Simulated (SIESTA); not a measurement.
TePd:

```
CELL_PARAMETERS angstrom
4.15210 0.00000 0.00000
-2.07605 3.59582 0.00000
0.00000 0.00000 5.67190
ATOMIC_POSITIONS crystal
Te 0.66667 0.33333 0.75000
Te 0.33333 0.66667 0.25000
Pd 0.00000 0.00000 0.50000
Pd 0.00000 0.00000 0.00000
```

Base run:

* Program: SIESTA 5.4.2
* Functional: PBEsol
* Potentials or basis: PseudoDojo 0.4 standard (PBEsol files)
* Basis: DZ (energy shift 0.003 Ry; two zetas on semicore shells)
* Grid cutoff: 800 Ry
* Energy shift: 0.003 Ry
* k mesh: 7 × 7 × 5
* Occupations: fermi-dirac, width 0.05 eV
* Spin: no spin polarisation

Its results: band gap on the k mesh none (metal or under the smearing width); pressure -0.8 GPa.

Task: The run is repeated on the same cell with these changes: basis from DZ (energy shift 0.003 Ry; two zetas on semicore shells) to SZ (energy shift 0.003 Ry). What comes out?

Result: Band gap on the k mesh none (metal or under the smearing width); pressure 8.6 GPa.

Caveats: the basis has no polarisation orbitals; spin-orbit coupling is left out, which moves the levels of the heavy elements; the basis of atomic orbitals isn't converged, which shifts pressures, moduli and gaps.

Of two timed runs behind this (PBEsol band structure; inputs of 4 atoms), the shorter took 21 s of wall time and the longer 35 s, on one thread of Arm Neoverse V2. Launch command of the longer: `siesta TePd.fdf > TePd.out 2>&1`. The hosts were shared with other jobs, which can slow a run.
